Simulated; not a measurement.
Y2C:

```xyz
3
Lattice="1.8124 1.0464 5.9880 -1.8124 1.0464 5.9880 0.0000 -2.0928 5.9880" Properties=species:S:1:pos:R:3 pbc="T T T"
Y     0.0000    0.0000   13.3305
Y     0.0000    0.0000    4.6335
C     0.0000    0.0000    0.0000
```

Base run:

* Program: an electronic-structure code
* Functional: LDA
* Potentials or basis: built-in PAW
* Cutoff: 420 eV (not typed: the program's choice for these potentials)
* k mesh: 9 × 9 × 9
* Occupations: gaussian, width 0.1 eV
* Spin: no spin polarisation

Its results: band gap on the k mesh none (metal or under the smearing width); pressure -5.2 GPa; largest force 0.713 eV/Å.

Task: The run is repeated on the same cell with these changes: functional from LDA to PBE. What comes out?

Result: Band gap on the k mesh none (metal or under the smearing width); pressure -0.2 GPa; largest force 0.349 eV/Å.

PBE binds less tightly than LDA, so the same cell stands under more pressure.

Caveats: the PAW data sets come from PBE, with cores solved anew for the run's functional, which leaves a small shift of forces and pressure (some runs).

Wall times with 3 atoms in the input: LDA single point, 5.2 s; PBE single point, 6.5 s. They ran on one thread of Intel Xeon at 2.3 GHz. This isn't a like-for-like benchmark. The hosts were shared with other jobs. The program was a development build.
